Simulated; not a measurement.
SCF log, FeS

FeS is taken as a measured crystal structure (space group P6_3/mmc), 4 atoms in the cell. The computed pressure is over 10 GPa in size, so the cell is far from the computed equilibrium volume. Source: COD entry 1504400; it may be a high-temperature, high-pressure or metastable form.

The calculation used DFT, LDA, PAW, plane waves, scalar-relativistic in a development build ahead of 0.2.0.

Input:

```yaml
crystal:
  lattice:
    - [3.44500108, 0.0, 0.0]
    - [-1.72250054, 2.98345845, 0.0]
    - [0.0, 0.0, 5.763]
  atoms:
    - { symbol: Fe, position: [0.0, 0.0, 0.0], spin: 2.0 }
    - { symbol: Fe, position: [0.0, 0.0, 0.5], spin: 2.0 }
    - { symbol: S, position: [0.33333333, 0.66666667, 0.25] }
    - { symbol: S, position: [0.66666667, 0.33333333, 0.75] }
magnetization:
  spin_polarized: true
  initial_magnetization: 4
  spin_locking: { lock_magnetization: hard }
hamiltonian:
  xc: lda
  pseudopotentials: { kind: paw }
basis:
  ecutwfc: 420
kpoints:
  mp_grid: { grid: [7, 7, 4] }
scf:
  occupations: { method: gaussian, width: 0.02 }
  lower_state_search: "off"
  max_iter: 150
output:
  forces: true
  stress: true
```

What the program printed (shortened):

```
Warning: output.stress: scf.convergence.dr2_threshold = 1e-7 eV (the SCF's general default) is looser than the 4e-10 eV advised for a printed stress (1e-10 eV for each atom of the cell: 4). [...]
Pseudopotentials: kind: paw
Pseudopotential: Fe, paw, valence charge 16, recommended cutoff 420 eV (normal), Fe.paw
Pseudopotential: S, paw, valence charge 6, recommended cutoff 420 eV (normal), S.paw
Functional definition: SPW92
Crystal: 4 atoms, lattice volume = 59.232 Å³
Basis set: ecut = 420 eV, 1135 PW (Γ)
Bands: 29, of which v1, the nominal top of the filled ones, is band 22 counted from 1 (21 counted from 0)
Symmetry: 24 space group operations
Space group: P63/mmc (ITA 194), of the structure as read, at distance tolerance 3.9e-5 Å
Magnetic group: BNS 194.263 (UNI 1493), of the structure as read, at distance tolerance 3.9e-5 Å
k-points: 24 of 196
Non-local potential: Fe, projectors of the file, l = 0: 3, l = 1: 2, l = 2: 3, l = 3: 1
Non-local potential: S, projectors of the file, l = 0: 2, l = 1: 2, l = 2: 2
PAW frozen core: Fe, regenerated for the run's functional, and the local potential with it (the file was generated under x = pbe(κ = 0.804, μ = 0.2195149727645171), c = pbe(β = 0.06672455060314922))
PAW frozen core: S, regenerated for the run's functional, and the local potential with it (the file was generated under x = pbe(κ = 0.804, μ = 0.2195149727645171), c = pbe(β = 0.06672455060314922))
Initial density: superposition of atomic densities (chi_scale 0.1, normalization cell, long waves kept (reshape's long-wave potential 0.00 eV rms))
Starting moments: Σ|m| = 4 μB on 2 of 4 sites
Initial wavefunctions: pseudopotential atomic-orbital guess
Functional: x = slater, c = lda
SCF iter   1: F=—  HF=-10583.239939 eV  |F-HF|=—  |Δ(HF+E_count)|=         —  Δρ=1.14e-1 (↑9.51e-2 ↓1.14e-1)  dr2=2.97e1  dr2_m=1.10e-1  M=4.000 μB ∫|m|=4.000 μB  β_m=0.30  ethr=3.10e-3  ⟨swp⟩=4.9  Hψ=5273  notcnv=0
preconditioner: auto → Kerker (q_TF=auto, 2.596 Å⁻¹)  [metal: Δε(μ)=0.009 eV  Ē_g=6.835 eV  σ=0.020 eV  W_gap=0.26  n_scr=22 (ndim 8)  ℏωp=25.5 eV  f_vac=0.000  D(μ)=7.14/eV (n_scr^D=98)]
spin=Collinear: Kerker preconditioning applied to the charge; magnetization (m = ρ↑ − ρ↓) channel mixes plain (no charge-response kernel on spin).
SCF iter   2: F=—  HF=-10579.950640 eV  |F-HF|=—  |Δ(HF+E_count)|=    3.29e0  Δρ=4.43e-2 (↑3.91e-2 ↓4.43e-2)  dr2=1.49e0  dr2_m=4.98e-2  M=4.000 μB ∫|m|=4.036 μB  β_m=0.27  ethr=3.10e-3  ⟨swp⟩=3.1  Hψ=3355  notcnv=0  defer=83
SCF iter   3: F=—  HF=-10579.660418 eV  |F-HF|=—  |Δ(HF+E_count)|=   2.90e-1  Δρ=2.13e-2 (↑2.05e-2 ↓2.13e-2)  dr2=4.42e-1  dr2_m=3.66e-2  M=4.000 μB ∫|m|=4.036 μB  β_m=0.64  ethr=3.10e-3  ⟨swp⟩=2.1  Hψ=2331  notcnv=0  defer=84
SCF iter   4: F=—  HF=-10579.582322 eV  |F-HF|=—  |Δ(HF+E_count)|=   7.81e-2  Δρ=2.90e-3 (↑2.49e-3 ↓2.90e-3)  dr2=2.06e-2  dr2_m=4.42e-4  M=4.000 μB ∫|m|=4.109 μB  β_m=0.70  ethr=1.00e-3  ⟨swp⟩=2.6  Hψ=2542  notcnv=0  defer=84
SCF iter   5: F=—  HF=-10579.580234 eV  |F-HF|=—  |Δ(HF+E_count)|=   2.09e-3  Δρ=2.56e-3 (↑2.56e-3 ↓2.38e-3)  dr2=1.13e-2  dr2_m=1.96e-5  M=4.000 μB ∫|m|=4.117 μB  β_m=0.85  ethr=4.68e-5  ⟨swp⟩=2.1  Hψ=2172  notcnv=0  defer=84
SCF iter   6: F=—  HF=-10579.578689 eV  |F-HF|=—  |Δ(HF+E_count)|=   1.55e-3  Δρ=1.26e-3 (↑8.38e-4 ↓1.26e-3)  dr2=1.60e-3  dr2_m=7.90e-5  M=4.000 μB ∫|m|=4.115 μB  β_m=0.77  ethr=2.56e-5  ⟨swp⟩=2.1  Hψ=1913  notcnv=0  defer=84
SCF iter   7: F=—  HF=-10579.578540 eV  |F-HF|=—  |Δ(HF+E_count)|=   1.49e-4  Δρ=7.16e-4 (↑6.45e-4 ↓7.16e-4)  dr2=9.52e-4  dr2_m=7.83e-6  M=4.000 μB ∫|m|=4.115 μB  β_m=0.89  ethr=3.64e-6  ⟨swp⟩=1.0  Hψ=1308  notcnv=0  defer=84
SCF iter   8: F=—  HF=-10579.578420 eV  |F-HF|=—  |Δ(HF+E_count)|=   1.20e-4  Δρ=1.02e-4 (↑1.02e-4 ↓7.95e-5)  dr2=2.33e-6  dr2_m=3.46e-6  M=4.000 μB ∫|m|=4.115 μB  β_m=0.94  ethr=2.16e-6  ⟨swp⟩=2.0  Hψ=1789  notcnv=0  defer=84
SCF iter   9: F=—  HF=-10579.578413 eV  |F-HF|=—  |Δ(HF+E_count)|=   6.72e-6  Δρ=4.45e-5 (↑2.51e-5 ↓4.45e-5)  dr2=5.68e-7  dr2_m=5.80e-7  M=4.000 μB ∫|m|=4.115 μB  β_m=0.97  ethr=5.28e-9  ⟨swp⟩=2.0  Hψ=2009  notcnv=0  defer=84
SCF iter  10: F=—  HF=-10579.578413 eV  |F-HF|=—  |Δ(HF+E_count)|=   1.42e-7  Δρ=1.12e-5 (↑4.71e-6 ↓1.12e-5)  dr2=1.35e-7  dr2_m=6.68e-9  M=4.000 μB ∫|m|=4.115 μB  β_m=0.99  ethr=1.29e-9  ⟨swp⟩=1.8  Hψ=1711  notcnv=0  defer=84
SCF iter  11: F=-10579.578413 eV  HF=-10579.578413 eV  |F-HF|=7.03e-9  |Δ(HF+E_count)|=   1.39e-8  Δρ=2.54e-6 (↑1.86e-6 ↓2.54e-6)  dr2=7.53e-9  dr2_m=3.64e-10  M=4.000 μB ∫|m|=4.115 μB  ethr=2.27e-10  ⟨swp⟩=3.0  Hψ=3704  notcnv=0
SCF 1 converged in 11 iterations: F = -10579.578413 eV  dr2 = 7.53e-9
  greatest PAW one-centre occupation: 1.004 electrons in one spin orbital (limit 2), on the Fe atom at site 1 (counted from 0), in its partial waves of l = 1
SCF converged after 11 iterations
Stability checked in part: among states of this total moment the steps that led to this state did not find it unstable. No probe was made; neither looks for a lower state of another moment (fixed_total_moment; see scf.lower_state_search)
Magnetization: 4.0000 μB (24.0000 up, 20.0000 down)
Absolute magnetization: 4.1152 μB (∫|ρ↑−ρ↓|, with the PAW one-centre terms)
Spin contamination: 0.0691 ħ² per cell (⟨S²⟩ above its minimum at these occupations)
Per-site moments (μB) at R_I (Å): [(1.9452, 1.0130), (1.9452, 1.0130), (0.0052, 1.0130), (0.0052, 1.0130)]
Free energy (F): -10579.578413 eV
Harris-Foulkes:  -10579.578413 eV  (|F-HF|=7.03e-9)
Internal energy: -10579.576027 eV  (E = F + TS)
E sigma→0 (E₀):  -10579.577220 eV
Entropy (-TS):   -0.002387 eV (-0.597 meV/atom)
Fermi energy:    11.980984 (↑ 11.889003, ↓ 12.072965) eV
--- Per-component energies (eV) ---
  E_band       = -579.047029
  E_kinetic    = 909.119110
  E_local      = -5750.598701  (includes V_loc(G=0)·N_el)
  E_nonlocal   = 513.308989
  E_hartree    = 2418.254487
  E_xc         = -422.577652
  E_vxc        = -473.256942  (∫ρ·V_xc dr)
  E_paw        = -3752.631056  (= ΣΔE_a)
  E_vpaw       = -614.122374  (= ΣTr[D̂ρ^β])
  E_aug_tail   = 0.001811  (compensation charges beyond the density's cutoff)
  E_ewald      = -4495.562481
  E_core_change = 1.109466  (= ΣΔE_core)
  E_smearing   = -0.002387  (= −TS)
  E_closure    = 0.000000  (closes the sum)
  Σ components = -10579.578413   (vs F -10579.578413, Δ=0.00e0)
--- Forces (eV/Å), atoms counted from 1 ---
  atom   1  Fe     0.00000000     0.00000000     0.00000000
  atom   2  Fe    -0.00000000     0.00000000    -0.00000000
  atom   3  S      0.00000000    -0.00000000     0.00000000
  atom   4  S     -0.00000000     0.00000000    -0.00000000
  max |Σ_I F_I| component: 1.39e-17 eV/Å
--- Stress (GPa, compression-positive) ---
      -21.680693       0.000000      -0.000000
       -0.000000     -21.680693      -0.000000
       -0.000000      -0.000000     -25.425027
  P = ⅓ Tr σ = -22.9288 GPa (-229.288 kbar)
```

For a metal this mesh leaves errors of several meV/atom.

The run took 2.5 s on 2 threads of Arm Neoverse V1, with other jobs on the host, peak memory 0.34 GiB.
